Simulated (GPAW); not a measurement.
SiO2:

```
Si O
1.0
     5.06052    0.00000    0.00000
    -2.53026    4.38254    0.00000
     0.00000    0.00000    5.54135
Si O
3 6
Direct
  0.50000 0.00000 0.00000
  0.50000 0.50000 0.66667
  0.00000 0.50000 0.33333
  0.20861 0.79139 0.16667
  0.20861 0.41721 0.50000
  0.41721 0.20861 0.83333
  0.79139 0.20861 0.16667
  0.79139 0.58279 0.50000
  0.58279 0.79139 0.83333
```

The cell comes from a database or a generator and needn't be the stable form of this composition.

* Program: GPAW 26.7.0
* Task: relaxation of cell and atoms
* Functional: PBE
* Dispersion: D3
* Potentials or basis: GPAW PAW data sets (gpaw-data 1.2.1)
* Cutoff: 800 eV
* Basis: pw
* k mesh: 4 × 4 × 3
* Occupations: fermi-dirac, width 0.05 eV
* Spin: no spin polarisation

At the start: pressure 7.1 GPa; volume 13.66 Å³/atom.

Where does the relaxation end?

Over 5 steps the energy falls by 12.5 meV/atom and the volume is 14.08 Å³/atom (+3.1 %); space group P6_422 (No. 181, to 0.05 Å).

The path:
| step | energy change (eV) | largest force (eV/Å) | pressure (GPa) | volume (Å³) |
| --- | --- | --- | --- | --- |
| 1 | 0.0000 | 0.4463 | 7.13 | 122.90 |
| 2 | -0.0304 | 0.3564 | 6.13 | 123.25 |
| 3 | -0.0994 | 0.0782 | 1.40 | 125.08 |
| 4 | -0.1007 | 0.0800 | 1.27 | 125.19 |
| 5 | -0.1123 | 0.0295 | -0.13 | 126.76 |

Final structure:
```
CELL_PARAMETERS angstrom
5.11184 0.00000 0.00000
-2.55592 4.42698 0.00000
0.00000 0.00000 5.60140
ATOMIC_POSITIONS crystal
Si 0.50000 0.00000 0.00000
Si 0.50000 0.50000 0.66667
Si 0.00000 0.50000 0.33333
O 0.20612 0.79390 0.16667
O 0.20609 0.41218 0.50000
O 0.41222 0.20610 0.83333
O 0.79388 0.20610 0.16667
O 0.79391 0.58782 0.50000
O 0.58778 0.79390 0.83333
```

Caveat: the k mesh is coarse; the real-space grid changes only in steps as the cell moves.

Timing: the PBE+D3 cell relaxation behind this (9 atoms in its input) took 6.5 min (wall time) on one thread of Arm Neoverse V1. The host was shared with other jobs.
